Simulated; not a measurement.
Orbital-resolved density of states of NaInSe₂

```yaml
crystal:
  lattice:
    - [1.98600, 1.14662, 6.96333]
    - [-1.98600, 1.14662, 6.96333]
    - [0.00000, -2.29324, 6.96333]
  atoms:
    - { symbol: Na, position: [0.50000, 0.50000, 0.50000] }
    - { symbol: In, position: [0.00000, 0.00000, 0.00000] }
    - { symbol: Se, position: [0.26000, 0.26000, 0.26000] }
    - { symbol: Se, position: [0.74000, 0.74000, 0.74000] }
```

Atom numbers follow the list: Na1, In2, Se3, Se4.

The cell is COD entry 1537426, as deposited and not checked against the literature; nothing was relaxed.

Spin–orbit coupling is left out, though it moves levels of the heavy atoms by tenths of an eV or more.

Method: DFT, PBE, all-electron LAPW, scalar-relativistic.

Sampling and basis: a Γ-centred 9×9×9 k mesh, Fermi–Dirac smearing of 0.01 eV, basis error target 0.5 meV/atom, no spin polarisation.

States per eV for one atom of each kind, in 0.4 eV bins named by their centres, from the valence-band top, projected on a minimal set of Löwdin-orthogonalised atomic shells; orbitals are real harmonics on the Cartesian axes, equal curves share a column, and empty bins are left out, as is all above 7.1 eV, near the top of the computed bands.

In2 5p:

```
# E all pz px=py
-12.9 0.01 0.00 0.00
-12.5 0.13 0.00 0.06
-12.1 0.24 0.01 0.12
-11.7 0.51 0.16 0.17
-11.3 0.29 0.19 0.05
-10.9 0.04 0.01 0.01
-4.9 0.01 0.00 0.00
-4.5 0.01 0.00 0.00
-3.7 0.34 0.16 0.09
-3.3 0.48 0.20 0.14
-2.9 0.31 0.06 0.13
-2.5 0.38 0.12 0.13
-2.1 0.50 0.21 0.14
-1.7 0.35 0.12 0.11
-1.3 0.20 0.07 0.07
-0.9 0.16 0.05 0.06
-0.5 0.11 0.04 0.03
-0.1 0.01 0.00 0.00
1.9 0.02 0.00 0.01
2.3 0.04 0.01 0.02
2.7 0.04 0.01 0.02
3.5 0.02 0.02 0.00
3.9 0.39 0.20 0.10
4.3 0.78 0.26 0.26
4.7 0.77 0.25 0.26
5.1 0.64 0.23 0.20
5.5 1.05 0.43 0.31
5.9 1.21 0.25 0.48
6.3 1.41 0.44 0.49
6.7 1.00 0.32 0.34
```

Se3 4p:

```
# E all pz px=py
-12.5 0.01 0.00 0.00
-12.1 0.01 0.00 0.00
-11.7 0.01 0.00 0.00
-11.3 0.01 0.00 0.00
-5.3 0.56 0.06 0.25
-4.9 0.36 0.13 0.11
-4.5 0.32 0.25 0.03
-4.1 0.02 0.01 0.00
-3.7 0.41 0.10 0.15
-3.3 0.66 0.16 0.25
-2.9 0.55 0.18 0.19
-2.5 0.80 0.28 0.26
-2.1 1.23 0.48 0.38
-1.7 0.96 0.27 0.35
-1.3 0.92 0.29 0.31
-0.9 1.84 0.92 0.46
-0.5 2.24 0.84 0.70
-0.1 0.80 0.11 0.34
1.5 0.05 0.01 0.02
1.9 0.18 0.03 0.07
2.3 0.38 0.06 0.16
2.7 0.42 0.11 0.15
3.1 0.01 0.00 0.00
3.9 0.03 0.02 0.01
4.3 0.10 0.04 0.03
4.7 0.10 0.04 0.03
5.1 0.09 0.03 0.03
5.5 0.17 0.05 0.06
5.9 0.19 0.05 0.07
6.3 0.25 0.05 0.10
6.7 0.20 0.05 0.08
```

Na1 3s:

```
# E all
-12.9 0.02
-12.5 0.07
-12.1 0.04
-11.7 0.05
-11.3 0.05
-10.9 0.01
-5.3 0.01
-4.9 0.01
-4.5 0.03
-3.7 0.01
-3.3 0.04
-2.9 0.04
-2.5 0.09
-2.1 0.12
-1.7 0.08
-1.3 0.08
-0.9 0.08
-0.5 0.02
1.5 0.05
1.9 0.08
2.3 0.08
2.7 0.05
3.9 0.08
4.3 0.32
4.7 0.39
5.1 0.28
5.5 0.35
5.9 0.22
6.3 0.27
6.7 0.12
```

In2 5s:

```
# E all
-12.9 0.03
-12.5 0.14
-12.1 0.09
-11.7 0.04
-11.3 0.02
-10.9 0.02
-5.3 1.03
-4.9 0.58
-4.5 0.39
-4.1 0.02
-2.9 0.02
-2.5 0.03
-2.1 0.03
-1.7 0.02
-1.3 0.02
-0.9 0.02
-0.5 0.01
1.1 0.01
1.5 0.14
1.9 0.38
2.3 0.75
2.7 0.80
3.1 0.02
3.9 0.01
4.3 0.02
4.7 0.02
5.1 0.03
5.5 0.02
5.9 0.02
6.3 0.01
6.7 0.02
```

Se3 4s:

```
# E all
-12.9 0.05
-12.5 0.36
-12.1 0.50
-11.7 1.07
-11.3 1.31
-10.9 0.50
-5.3 0.04
-4.9 0.07
-4.5 0.08
-3.7 0.01
-3.3 0.02
-2.9 0.02
-2.5 0.02
-2.1 0.03
-1.7 0.02
-1.3 0.01
-0.9 0.01
-0.5 0.01
1.9 0.01
2.3 0.02
2.7 0.03
3.9 0.07
4.3 0.11
4.7 0.09
5.1 0.05
5.5 0.05
5.9 0.03
6.3 0.02
6.7 0.02
```

The run behind this (4 atoms in its input) took 85 s (wall time) on one thread (processor not recorded). The program was a development build.
